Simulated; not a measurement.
Debugging an equation of state with a fit of CuI, space group R-3m (Python API).

The script, `eos_cui.py`:
```python
import warnings

import dft
import numpy as np

vectors0 = np.array([
    [2.0775, 1.199445, 6.826667],
    [-2.0775, 1.199445, 6.826667],
    [0.0, -2.39889, 6.826667],
])
sites = [
    ("Cu", [0.1293, 0.1293, 0.1293]),
    ("Cu", [0.8707, 0.8707, 0.8707]),
    ("I", [0.0, 0.0, 0.0]),
    ("I", [0.5, 0.5, 0.5]),
]


def on_lattice(cell):
    crystal = dft.Crystal(lattice=dft.Lattice.of(cell))
    for symbol, position in sites:
        crystal = crystal.atom(symbol, position)
    return crystal


def main() -> None:
    warnings.simplefilter("ignore", dft.DeckWarning)

    volumes, energies, pressures = [], [], []
    for scale in np.linspace(0.9, 1.1, 9):
        cell = vectors0 * scale ** (1 / 3)
        job = on_lattice(cell).calculation()
        job = job.functional("lda").basis(450)
        job = job.occupations(dft.OccupationsMethod.FIXED)
        job = job.kpoints(6, 6, 6).stress()
        rep = job.run(threads=1, backend="cpu").report
        volumes.append(abs(np.linalg.det(cell)) / len(sites))
        energies.append(rep["free_energy_ev"] / len(sites))
        pressures.append(np.trace(rep["stress_gpa"]) / 3)
        print(f"V = {volumes[-1]:8.4f} A^3/atom  F = {energies[-1]:.5f} eV/atom  P = {pressures[-1]:8.3f} GPa")

    x = np.array(volumes) ** (-2 / 3)
    poly = np.polynomial.Polynomial.fit(x, energies, 3).convert()
    roots = poly.deriv().roots()
    x0 = min((r.real for r in roots if abs(r.imag) < 1e-9 and poly.deriv(2)(r.real) > 0), key=lambda r: abs(r - x.mean()))
    v0 = x0 ** -1.5
    b0 = 4 / 9 * poly.deriv(2)(x0) * v0 ** (-7 / 3) * 160.21766
    b1 = 4 + 2 / 3 * x0 * poly.deriv(3)(x0) / poly.deriv(2)(x0)
    print(f"V0 = {v0:.4f} A^3/atom, B0 = {b0:.1f} GPa, dB/dP = {b1:.2f}")


if __name__ == "__main__":
    main()
```

```console
$ python eos_cui.py
RunWarning: iter 5: σ=0 fill of 36 bands saw a band overlap (occupied 10.7474 eV > unoccupied 10.7259 eV) — on an unconverged iterate often a transient of an unconverged empty band; one that stands at the close is told there (band_overlap_at_count); if the [...]
RunWarning: a fill by count may have filled part of one level: at k-index 0 the highest filled band, 10.747931 eV, and the lowest empty band, 10.747931 eV, stand 0.000e0 eV apart, within the solve's uncertainty, 3.162e-4 eV. If they are one level, whatever [...]
RunWarning: the bands overlap at the fill by count (36 filled at each k-point of a channel): the highest filled level, 10.747931 eV at k-index 0, stands 0.0292 eV over the lowest empty one, 10.718730 eV at k-index 13, so that a fill of the lowest levels lies [...]
V =  22.9649 A^3/atom  F = -6955.48468 eV/atom  P =    9.288 GPa
V =  23.6028 A^3/atom  F = -6955.51659 eV/atom  P =    6.805 GPa
V =  24.2407 A^3/atom  F = -6955.53944 eV/atom  P =    4.742 GPa
V =  24.8786 A^3/atom  F = -6955.55456 eV/atom  P =    2.899 GPa
V =  25.5165 A^3/atom  F = -6955.56286 eV/atom  P =    1.311 GPa
V =  26.1544 A^3/atom  F = -6955.56529 eV/atom  P =   -0.056 GPa
V =  26.7923 A^3/atom  F = -6955.56266 eV/atom  P =   -1.233 GPa
V =  27.4303 A^3/atom  F = -6955.55569 eV/atom  P =   -2.245 GPa
V =  28.0682 A^3/atom  F = -6955.54498 eV/atom  P =   -3.115 GPa
V0 = 26.1299 A^3/atom, B0 = 52.2 GPa, dB/dP = 4.93
```
(Warnings from the package without file and line, shortened, repeats left out.)

The script ran to its end, but the result can't be trusted. Why?

The fault: fixed occupations, though the bands overlap at this level of theory. Mended:

```diff
--- before
+++ after
@@ -33,3 +33,3 @@
         job = job.functional("lda").basis(450)
-        job = job.occupations(dft.OccupationsMethod.FIXED)
+        job = job.occupations("fermi_dirac", width=0.05)
         job = job.kpoints(6, 6, 6).stress()
```

The mended script runs so:

`python eos_cui.py` gives:
```text
V =  22.9649 A^3/atom  F = -6955.48513 eV/atom  P =    9.331 GPa
V =  23.6028 A^3/atom  F = -6955.51724 eV/atom  P =    6.862 GPa
V =  24.2407 A^3/atom  F = -6955.54023 eV/atom  P =    4.737 GPa
V =  24.8786 A^3/atom  F = -6955.55536 eV/atom  P =    2.906 GPa
V =  25.5165 A^3/atom  F = -6955.56372 eV/atom  P =    1.328 GPa
V =  26.1544 A^3/atom  F = -6955.56624 eV/atom  P =   -0.030 GPa
V =  26.7923 A^3/atom  F = -6955.56372 eV/atom  P =   -1.201 GPa
V =  27.4303 A^3/atom  F = -6955.55689 eV/atom  P =   -2.208 GPa
V =  28.0682 A^3/atom  F = -6955.54634 eV/atom  P =   -3.073 GPa
V0 = 26.1397 A^3/atom, B0 = 51.8 GPa, dB/dP = 5.09
```

Reading the output:
- Total energies depend on the potentials; only differences at equal settings carry meaning.
- Shape and fractional positions are held along the curve, so the bulk modulus is an upper value where they are free to relax.
- The mesh is modest for a metal, so energies can be off by several to tens of meV an atom and pressures by half a GPa or more; differences at equal mesh fare better.
- Pressure is positive in compression.
- Without a Hubbard U or exact exchange, semilocal functionals often make such 3d compounds metallic or too weakly gapped.
- The structure is a deposited one; some such entries were measured under pressure or heat, so a shift against it needn't be the functional's error alone.
- Run time: 88 s on 1 thread of Arm Neoverse V1, on a shared host, peak memory 0.48 GiB.
